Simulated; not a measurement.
# Single run: CaGaSiH

input.yaml:

```yaml
crystal:
  lattice:
    - [4.091294, 0.0, 0.0]
    - [-2.045647, 3.543168, 0.0]
    - [0.0, 0.0, 4.763026]
  atoms:
    - { symbol: H, position: [0.6667, 0.3333, 0.925] }
    - { symbol: Si, position: [0.3333, 0.6667, 0.4337] }
    - { symbol: Ga, position: [0.6667, 0.3333, 0.5568] }
    - { symbol: Ca, position: [0.0, 0.0, 0.0] }
  symmetry: { tolerance: 0.0003 }
kpoints:
  mp_grid: { grid: [5, 5, 4], shift: [0, 0, 0] }
magnetization:
  spin_polarized: false
scf:
  occupations: { method: fermi_dirac }
  max_iter: 60
hamiltonian:
  pseudopotentials: { kind: paw }
  xc: r2scan
  hubbard: { sites: [{ species: Si, l: p, u_eff: 20.0 }] }
basis:
  ecutwfc: 500
output:
  forces: true
  stress: true
  eigenvalues: true
```

Run with:

```bash
dft run input.yaml --threads 1 --pin off --max-ram 2560MiB --backend cpu --events-out ev --progress --plain --runs-dir out
```

Origin of the cell: a database entry, scaled a little.

The smearing width isn't typed, so it takes its default of 0.1 eV.

Output (shortened):

```
Warning: the atoms were moved onto the symmetric positions of the space group found under crystal.symmetry.tolerance 3.0e-4 (fractional; no operation is sought that the atoms, as they stand i […]
H: projections on atomic orbitals take those of the free atom 1s1, of charge +0.00 (hamiltonian.pseudopotentials.projection_atoms); the dataset's partial waves leave at most 1.2e-11 of an orb […]
Si: projections on atomic orbitals take those of the free atom [Ne] 3s2 3p2, of charge +0.00 (hamiltonian.pseudopotentials.projection_atoms); the dataset's partial waves leave at most 6.1e-8 […]
Ga: projections on atomic orbitals take those of the free atom [Ar] 3d10 4s2 4p1, of charge +0.00 (hamiltonian.pseudopotentials.projection_atoms); the dataset's partial waves leave at most 1. […]
Ca: projections on atomic orbitals take those of the free atom [Ne] 3s2 3p6 4s2, of charge +0.00 (hamiltonian.pseudopotentials.projection_atoms); the dataset's partial waves leave at most 2.9 […]
Pseudopotentials: kind: paw
Pseudopotential: H, paw, valence charge 1, recommended cutoff 500 eV (meta_gga), H.paw
Pseudopotential: Si, paw, valence charge 4, recommended cutoff 500 eV (meta_gga), Si.paw
Pseudopotential: Ga, paw, valence charge 13, recommended cutoff 500 eV (meta_gga), Ga.paw
Pseudopotential: Ca, paw, valence charge 10, recommended cutoff 500 eV (meta_gga), Ca.paw
Functional definition: r2SCAN
[… 19 lines left out …]
Initial density: superposition of atomic densities (chi_scale 0.1, normalization cell, long waves of neutral atoms under a Hubbard term (reshape's long-wave potential 0.00 eV rms, cloud 2.98 Å wide))
Functional: x = r2scan, c = r2scan; τ floored in thin density (d = 2e-4 eV/Å³)
SCF iter   1: F=—  HF=-6252.891784 eV  Δρ=5.67e-2  dr2=3.77e0  dr2_τ=4.47e-2
SCF iter   2: F=—  HF=-6252.275770 eV  Δρ=2.39e-2  dr2=4.60e-1  dr2_τ=2.08e-2
SCF iter   3: F=—  HF=-6253.445278 eV  Δρ=1.81e-2  dr2=3.40e-1  dr2_τ=4.08e-3
SCF iter   4: F=—  HF=-6254.821797 eV  Δρ=2.05e-2  dr2=5.06e-1  dr2_τ=4.64e-3
[… 7 lines left out …]
SCF iter  12: F=—  HF=-6256.076161 eV  Δρ=9.34e-5  dr2=8.59e-6  dr2_τ=1.29e-7
SCF iter  13: F=—  HF=-6256.076206 eV  Δρ=8.87e-5  dr2=3.67e-6  dr2_τ=4.55e-8
SCF iter  14: F=—  HF=-6256.076205 eV  Δρ=1.86e-5  dr2=4.37e-7  dr2_τ=4.15e-9
SCF iter  15: F=-6256.076205 eV  HF=-6256.076205 eV  Δρ=6.85e-6  dr2=6.52e-8  dr2_τ=8.77e-10
SCF 1 converged in 15 iterations: F = -6256.076205 eV  dr2 = 6.52e-8
SCF converged after 15 iterations
Free energy (F): -6256.076205 eV
Harris-Foulkes:  -6256.076205 eV  (|F-HF|=6.60e-9)
Internal energy: -6256.047361 eV  (E = F + TS)
E sigma→0 (E₀):  -6256.061783 eV
Entropy (-TS):   -0.028844 eV (-7.211 meV/atom)
[… 21 lines left out …]
  atom   1  H      0.000000    -0.000000    -0.497650
  atom   2  Si    -0.000000     0.000000     1.298227
  atom   3  Ga     0.000000    -0.000000    -0.280683
  atom   4  Ca     0.000000    -0.000000    -0.519955
  max |Σ_I F_I| component: 6.08e-5 eV/Å
--- Stress (GPa, compression-positive) ---
        8.592673       0.000000      -0.000000
        0.000000       8.592673      -0.000000
       -0.000000      -0.000000      -4.506463
  P = ⅓ Tr σ = 4.2263 GPa (42.263 kbar)
Occupation matrices written to <dir>
```

Problem. Why shouldn't this run be trusted?

Solution. It holds an enormous U: `hamiltonian.hubbard` typed as { sites: [{ species: Si, l: p, u_eff: 20.0 }] }. Self-consistency was reached. Its numbers aren't properties of the system.

Time: 6.4 s on 1 thread of Intel(R) Xeon(R) 6975P-C (Granite Rapids), on a shared host, peak memory 0.53 GiB, from the program's own first density.
